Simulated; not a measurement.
Ga2O3:

```
Ga O
1.0
     2.31792    1.25813    4.47427
    -2.55099    1.42870    4.54915
     0.03118   -3.00436    4.61371
Ga O
4 6
Direct
  0.35532 0.35765 0.35486
  0.14258 0.14427 0.14809
  0.64685 0.64193 0.64522
  0.85929 0.85231 0.85450
  0.55159 0.94818 0.25058
  0.24989 0.55250 0.94857
  0.94469 0.25449 0.54970
  0.44761 0.05485 0.74695
  0.74922 0.44350 0.05594
  0.05295 0.75033 0.44558
```

The cell isn't the ideal one: cell sheared at random, sigma 0.03, atoms nudged by 0.01 Å.

| Property | Result |
| --- | --- |
| Program | unnamed code |
| Task | relaxation of cell and atoms |
| Functional | PBEsol |
| Dispersion | D4 |
| Potentials or basis | built-in PAW |
| Cutoff | 420 eV (not typed: the program's choice for these potentials) |
| k mesh | 7 × 7 × 6 |
| Occupations | fermi-dirac, width 0.05 eV |
| Spin | no spin polarisation |

At the start: volume 9.60 Å³/atom.

Question: How do energy, volume and symmetry change on relaxing?

Answer: It ends after 9 steps and the volume is 9.57 Å³/atom (-0.3 %); space group R-3c (No. 167, to 0.05 Å).

Step by step:
| step | energy change (eV) | largest force (eV/Å) | volume (Å³) |
| --- | --- | --- | --- |
| 1 | 0.0000 | 0.9478 | 96.04 |
| 2 | -0.3122 | 0.6039 | 96.01 |
| 3 | -0.3983 | 0.0126 | 95.72 |
| 4 | -0.3991 | 0.0022 | 95.66 |
| 5 | -0.4131 | 0.0051 | 95.66 |
| 6 | -0.4137 | 0.0012 | 95.74 |
| 7 | -0.4142 | 0.0014 | 95.74 |
| 8 | -0.4142 | 0.0001 | 95.75 |
| 9 | -0.4142 | 0.0001 | 95.75 |

Final structure:
```
CELL_PARAMETERS angstrom
2.48982 1.43731 4.45802
-2.49018 1.43738 4.45790
-0.00012 -2.87546 4.45781
ATOMIC_POSITIONS crystal
Ga 0.35581 0.35581 0.35582
Ga 0.14418 0.14419 0.14419
Ga 0.64418 0.64419 0.64418
Ga 0.85582 0.85581 0.85581
O 0.55281 0.94719 0.25000
O 0.25000 0.55281 0.94719
O 0.94719 0.25000 0.55281
O 0.44719 0.05281 0.75000
O 0.75000 0.44719 0.05281
O 0.05281 0.75000 0.44719
```

Caveat: the plane-wave basis is chosen anew once the cell has moved, so the energies of steps on either side of that aren't comparable; the pressure holds a Pulay correction of +0.9 GPa for the finite cutoff; the PAW data sets come from PBE, with cores solved anew for the run's functional, which leaves a small shift of forces and pressure.

Time and hardware: the PBEsol+D4 cell relaxation behind this (10 atoms in its input) took 4 min of wall time on 4 threads of Arm Neoverse V1, with a peak memory of 0.85 GiB. Launch command: `dft run input.yaml --threads 4 --pin off --max-ram 11264MiB --backend cpu --events-out ev --progress --plain --runs-dir out`. The host was shared, and the program was a development build.
